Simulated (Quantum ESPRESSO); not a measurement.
Here is a Quantum ESPRESSO 7.5 calculation.

The input pw.in:

```
&CONTROL
  calculation = 'scf'
  prefix = 'pwscf'
  outdir = './tmp'
  pseudo_dir = './pseudo'
  tprnfor = .true.
  tstress = .true.
  disk_io = 'low'
/
&SYSTEM
  ibrav = 0
  nat = 4
  ntyp = 2
  ecutwfc = 36
  ecutrho = 216
  nbnd = 37
  occupations = 'smearing'
  smearing = 'gaussian'
  degauss = 0.00999582
/
&ELECTRONS
  conv_thr = 8d-10
  electron_maxstep = 120
  mixing_beta = 0.3
/
ATOMIC_SPECIES
Au   196.9666 Au.GGA_PBE-JTH.UPF
Sn   118.7100 Sn.GGA_PBE-JTH.UPF
CELL_PARAMETERS angstrom
   4.3140000000    0.0000000000    0.0000000000
  -2.1570000000    3.7360335919    0.0000000000
   0.0000000000    0.0000000000    5.5120000000
ATOMIC_POSITIONS crystal
Au     0.0000000000    0.0000000000    0.5000000000
Au     0.0000000000    0.0000000000    0.0000000000
Sn     0.6666666667    0.3333333333    0.7500000000
Sn     0.3333333333    0.6666666667    0.2500000000
K_POINTS automatic
6 6 4 0 0 0
HUBBARD {ortho-atomic}
U Au-5d 0.0001
```

scf2.in

```
&CONTROL
  calculation = 'scf'
  prefix = 'pwscf'
  outdir = './tmp'
  pseudo_dir = './pseudo'
  tprnfor = .true.
  tstress = .true.
  disk_io = 'low'
/
&SYSTEM
  ibrav = 0
  nat = 4
  ntyp = 2
  ecutwfc = 36
  ecutrho = 216
  nbnd = 37
  occupations = 'smearing'
  smearing = 'gaussian'
  degauss = 0.00999582
/
&ELECTRONS
  conv_thr = 1d-13
  electron_maxstep = 120
  mixing_beta = 0.3
  startingpot = 'file'
  startingwfc = 'file'
/
ATOMIC_SPECIES
Au   196.9666 Au.GGA_PBE-JTH.UPF
Sn   118.7100 Sn.GGA_PBE-JTH.UPF
CELL_PARAMETERS angstrom
   4.3140000000    0.0000000000    0.0000000000
  -2.1570000000    3.7360335919    0.0000000000
   0.0000000000    0.0000000000    5.5120000000
ATOMIC_POSITIONS crystal
Au     0.0000000000    0.0000000000    0.5000000000
Au     0.0000000000    0.0000000000    0.0000000000
Sn     0.6666666667    0.3333333333    0.7500000000
Sn     0.3333333333    0.6666666667    0.2500000000
K_POINTS automatic
6 6 4 0 0 0
HUBBARD {ortho-atomic}
U Au-5d 0.0001
```

File hp.in:

```
&INPUTHP
  prefix = 'pwscf'
  outdir = './tmp'
  nq1 = 2
  nq2 = 2
  nq3 = 2
  conv_thr_chi = 1d-06
  niter_max = 80
  iverbosity = 1
  alpha_mix(1) = 0.15
/
```

Potentials or basis: JTH 2.0 PBE.

Run with:

```bash
$ OMP_NUM_THREADS=1 pw.x -in pw.in > pw.out
$ OMP_NUM_THREADS=1 pw.x -in scf2.in > scf2.out
$ OMP_NUM_THREADS=1 hp.x -in hp.in > hp.out
```

Task: Estimate the Hubbard U from linear response.

Result: 3.69, 3.69 eV.

Task: Estimate the pressure.

Result: 6.0 GPa.

Eigenvalues of the final occupation matrices:
| site | spin | trace | eigenvalues |
| --- | --- | --- | --- |
| Au 1 5d | each | 4.36 | 0.81 0.81 0.89 0.93 0.93 |
| Au 2 5d | each | 4.36 | 0.81 0.81 0.89 0.93 0.93 |

Caveat: the cutoff is low for these files, which shifts pressure and relaxed volume; on PAW files with symmetry the computed U can be off by some tenths of an eV for atoms off the origin; U without spin polarisation on a metal has little footing; the U is typed as a test and isn't derived for this compound. Spin-orbit coupling is left out, which matters for the levels of Au.

Cost: the Quantum ESPRESSO run behind this (4 atoms in its input) took 25 min of wall time on one thread of Arm Neoverse V1. The host was shared, so the time is rough.
